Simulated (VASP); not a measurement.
# BN: molecular dynamics at constant pressure, by LANGEVIN_GAMMA_L and PMASS

BN, P6_3mc (no. 186), 160 atoms in the cell. PBE, molecular dynamics; PAW potentials N, B (PBE set).

| LANGEVIN_GAMMA_L | PMASS | Mean volume (Å³/atom) | Mean temperature of atoms and cell together (K) | Standard error of the mean temperature (K) | Relative fluctuation of the kinetic energy | Canonical value of that fluctuation |
|---|---|---|---|---|---|---|
| 5 | 5 | 6.056 | 709 | 5.6 | 0.060 | 0.065 |
| 5 | 100 | 6.056 | 709 | 5.5 | 0.060 | 0.065 |
| 5 | 1000 | 6.056 | 707 | 5.7 | 0.060 | 0.065 |
| 5 | 10000 | 6.056 | 708 | 5.1 | 0.061 | 0.065 |
| 1 | 500 | 6.056 | 708 | 6.1 | 0.061 | 0.065 |
| 50 | 500 | 6.056 | 707 | 5.6 | 0.061 | 0.065 |

Limits: the forces come from a machine-learned force field (ML_FF) trained on 32 atoms, 2x3x2 mesh in a run that isn't shown, not from a calculation at each step.

## Input of the first row

INCAR:
```
ML_LMLFF = T
ML_MODE = run
IBRION = 0
ISYM = 0
ML_OUTBLOCK = 10
TEBEG = 700
TEEND = 700
MDALGO = 3
ISIF = 3
LANGEVIN_GAMMA = 5 5
LANGEVIN_GAMMA_L = 5
PMASS = 5
NSW = 20000
POTIM = 1.0
RANDOM_SEED = 823728 0 0
```

KPOINTS:
```
k-points
0
Gamma
  1 1 1
```

POSCAR:
```
BN
1.0
   12.7696980085      0.0000000000      0.0000000000
    0.0000000000      8.8471062992      0.0000000000
    0.0000000000      0.0000000000      8.4537100000
N B
80 80
Direct
    0.0000000000      0.1666666667      0.0626380000
    0.0000000000      0.1666666667      0.5626380000
    0.0000000000      0.6666666667      0.0626380000
    0.0000000000      0.6666666667      0.5626380000
    0.2000000000      0.1666666667      0.0626380000
    0.2000000000      0.1666666667      0.5626380000
    0.2000000000      0.6666666667      0.0626380000
    0.2000000000      0.6666666667      0.5626380000
    0.4000000000      0.1666666667      0.0626380000
    0.4000000000      0.1666666667      0.5626380000
    0.4000000000      0.6666666667      0.0626380000
    0.4000000000      0.6666666667      0.5626380000
    0.6000000000      0.1666666667      0.0626380000
    0.6000000000      0.1666666667      0.5626380000
    0.6000000000      0.6666666667      0.0626380000
    0.6000000000      0.6666666667      0.5626380000
    0.8000000000      0.1666666667      0.0626380000
    0.8000000000      0.1666666667      0.5626380000
    0.8000000000      0.6666666667      0.0626380000
    0.8000000000      0.6666666667      0.5626380000
    0.1000000000      0.4166666667      0.0626380000
    0.1000000000      0.4166666667      0.5626380000
    0.1000000000      0.9166666667      0.0626380000
    0.1000000000      0.9166666667      0.5626380000
    0.3000000000      0.4166666667      0.0626380000
    0.3000000000      0.4166666667      0.5626380000
    0.3000000000      0.9166666667      0.0626380000
    0.3000000000      0.9166666667      0.5626380000
    0.5000000000      0.4166666667      0.0626380000
    0.5000000000      0.4166666667      0.5626380000
    0.5000000000      0.9166666667      0.0626380000
    0.5000000000      0.9166666667      0.5626380000
    0.7000000000      0.4166666667      0.0626380000
    0.7000000000      0.4166666667      0.5626380000
    0.7000000000      0.9166666667      0.0626380000
    0.7000000000      0.9166666667      0.5626380000
    0.9000000000      0.4166666667      0.0626380000
    0.9000000000      0.4166666667      0.5626380000
    0.9000000000      0.9166666667      0.0626380000
    0.9000000000      0.9166666667      0.5626380000
    0.1000000000      0.0833333333      0.3126380000
    0.1000000000      0.0833333333      0.8126380000
    0.1000000000      0.5833333333      0.3126380000
    0.1000000000      0.5833333333      0.8126380000
    0.3000000000      0.0833333333      0.3126380000
    0.3000000000      0.0833333333      0.8126380000
    0.3000000000      0.5833333333      0.3126380000
    0.3000000000      0.5833333333      0.8126380000
    0.5000000000      0.0833333333      0.3126380000
    0.5000000000      0.0833333333      0.8126380000
    0.5000000000      0.5833333333      0.3126380000
    0.5000000000      0.5833333333      0.8126380000
    0.7000000000      0.0833333333      0.3126380000
    0.7000000000      0.0833333333      0.8126380000
    0.7000000000      0.5833333333      0.3126380000
    0.7000000000      0.5833333333      0.8126380000
    0.9000000000      0.0833333333      0.3126380000
    0.9000000000      0.0833333333      0.8126380000
    0.9000000000      0.5833333333      0.3126380000
    0.9000000000      0.5833333333      0.8126380000
    0.0000000000      0.3333333333      0.3126380000
    0.0000000000      0.3333333333      0.8126380000
    0.0000000000      0.8333333333      0.3126380000
    0.0000000000      0.8333333333      0.8126380000
    0.2000000000      0.3333333333      0.3126380000
    0.2000000000      0.3333333333      0.8126380000
    0.2000000000      0.8333333333      0.3126380000
    0.2000000000      0.8333333333      0.8126380000
    0.4000000000      0.3333333333      0.3126380000
[... 39 lines left out ...]
    0.5000000000      0.4166666667      0.2498620000
    0.5000000000      0.4166666667      0.7498620000
    0.5000000000      0.9166666667      0.2498620000
    0.5000000000      0.9166666667      0.7498620000
    0.7000000000      0.4166666667      0.2498620000
    0.7000000000      0.4166666667      0.7498620000
    0.7000000000      0.9166666667      0.2498620000
    0.7000000000      0.9166666667      0.7498620000
    0.9000000000      0.4166666667      0.2498620000
    0.9000000000      0.4166666667      0.7498620000
    0.9000000000      0.9166666667      0.2498620000
    0.9000000000      0.9166666667      0.7498620000
    0.1000000000      0.0833333333      0.4998620000
    0.1000000000      0.0833333333      0.9998620000
    0.1000000000      0.5833333333      0.4998620000
    0.1000000000      0.5833333333      0.9998620000
    0.3000000000      0.0833333333      0.4998620000
    0.3000000000      0.0833333333      0.9998620000
    0.3000000000      0.5833333333      0.4998620000
    0.3000000000      0.5833333333      0.9998620000
    0.5000000000      0.0833333333      0.4998620000
    0.5000000000      0.0833333333      0.9998620000
    0.5000000000      0.5833333333      0.4998620000
    0.5000000000      0.5833333333      0.9998620000
    0.7000000000      0.0833333333      0.4998620000
    0.7000000000      0.0833333333      0.9998620000
    0.7000000000      0.5833333333      0.4998620000
    0.7000000000      0.5833333333      0.9998620000
    0.9000000000      0.0833333333      0.4998620000
    0.9000000000      0.0833333333      0.9998620000
    0.9000000000      0.5833333333      0.4998620000
    0.9000000000      0.5833333333      0.9998620000
    0.0000000000      0.3333333333      0.4998620000
    0.0000000000      0.3333333333      0.9998620000
    0.0000000000      0.8333333333      0.4998620000
    0.0000000000      0.8333333333      0.9998620000
    0.2000000000      0.3333333333      0.4998620000
    0.2000000000      0.3333333333      0.9998620000
    0.2000000000      0.8333333333      0.4998620000
    0.2000000000      0.8333333333      0.9998620000
    0.4000000000      0.3333333333      0.4998620000
    0.4000000000      0.3333333333      0.9998620000
    0.4000000000      0.8333333333      0.4998620000
    0.4000000000      0.8333333333      0.9998620000
    0.6000000000      0.3333333333      0.4998620000
    0.6000000000      0.3333333333      0.9998620000
    0.6000000000      0.8333333333      0.4998620000
    0.6000000000      0.8333333333      0.9998620000
    0.8000000000      0.3333333333      0.4998620000
    0.8000000000      0.3333333333      0.9998620000
    0.8000000000      0.8333333333      0.4998620000
    0.8000000000      0.8333333333      0.9998620000
```

Commands:
```
cat potpaw_PBE.64/N/POTCAR potpaw_PBE.64/B/POTCAR > POTCAR
cp ../ML_FF ML_FF
mpirun -np 8 vasp_std > vasp.out
```

Changes of the last row against the first:
```
- LANGEVIN_GAMMA_L = 5
- PMASS = 5
+ LANGEVIN_GAMMA_L = 50
+ PMASS = 500
```

VASP 6.6.1 took 157 s on 8 cores (Intel Xeon 6975P-C (Granite Rapids)), a shared host.
